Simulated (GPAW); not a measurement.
A run of GPAW 26.7.0 is set up as follows.

The input run.py:

```python
from ase.dft.bandgap import bandgap
from ase.io import read, write
from ase.units import GPa
from gpaw import GPAW, PW, setup_paths

setup_paths.insert(0, '.')

atoms = read('AlRh.xyz')

calc = GPAW(mode=PW(600),
            xc='PBEsol',
            kpts={'size': (9, 9, 9), 'gamma': True},
            occupations={'name': 'fermi-dirac', 'width': 0.05},
            nbands=19,
            convergence={'density': 1e-05, 'energy': 1e-05},
            maxiter=150,
            txt='gpaw.txt')
atoms.calc = calc
energy = atoms.get_potential_energy()
forces = atoms.get_forces()
stress = atoms.get_stress()
calc.write('gs.gpw')
write('result.traj', atoms)
print(f'Energy: {energy:.6f} eV')
print('Forces (eV/A):')
print(forces.round(4))
print('Stress (GPa):', (stress / GPa).round(3))
print('Fermi level:', round(calc.get_fermi_level(), 4), 'eV')
print(f'Gap: {bandgap(calc)[0]:.4f} eV, direct: {bandgap(calc, direct=True)[0]:.4f} eV')

path = atoms.cell.bandpath('GXMGRX,MR', npoints=100, eps=1e-4)
bs_calc = calc.fixed_density(kpts=path, symmetry='off', nbands=28,
                             convergence={'bands': 'CBM+6.0', 'eigenstates': 1e-6}, txt='bands.txt')
bs = bs_calc.band_structure()
bs.write('bs.json')
print(f'Gap on the path: {bandgap(bs_calc)[0]:.4f} eV')
```

The input AlRh.xyz:

```xyz
2
Lattice="2.9773224700 0.0000000000 0.0000000000 0.0000000000 2.9773224700 0.0000000000 0.0000000000 0.0000000000 2.9773224700" Properties=species:S:1:pos:R:3 pbc="T T T"
Rh     1.4886612350      1.4886612350      1.4886612350
Al     0.0000000000      0.0000000000      0.0000000000
```

Potentials or basis: PAW data sets generated in the run's folder for this functional, pw.

Run with:

```sh
$ gpaw-setup -f PBEsol Al Rh
$ OMP_NUM_THREADS=1 python run.py
```

Question: Predict the pressure.

Answer: 0.7 GPa.

Question: What does it give for the band gap along the path?

Answer: None (metal or under the smearing width).

Levels at the corners of the path, in eV from the Fermi level:
| point | band 6 | band 7 | band 8 | band 9 | band 10 | band 11 | band 12 |
| --- | --- | --- | --- | --- | --- | --- | --- |
| Γ | -4.90 | -1.61 | -1.61 | -1.61 | 5.11 | 5.11 | 5.11 |
| X | -4.21 | -3.12 | -3.12 | -1.39 | 0.35 | 6.73 | 10.09 |
| M | -2.76 | -2.76 | -2.47 | -2.47 | -0.48 | 3.53 | 4.49 |
| Γ | -4.90 | -1.61 | -1.61 | -1.61 | 5.11 | 5.11 | 5.11 |
| R | -5.81 | -0.40 | -0.40 | 1.82 | 2.90 | 2.90 | 2.90 |
| X | -4.21 | -3.12 | -3.12 | -1.39 | 0.35 | 6.73 | 10.09 |
| M | -2.76 | -2.76 | -2.47 | -2.47 | -0.48 | 3.53 | 4.49 |
| R | -5.81 | -0.40 | -0.40 | 1.82 | 2.90 | 2.90 | 2.90 |

The PBEsol band structure behind this (2 atoms in its input) took 39 s of wall time on one thread of Arm Neoverse V1. The host was shared, so the time is rough.
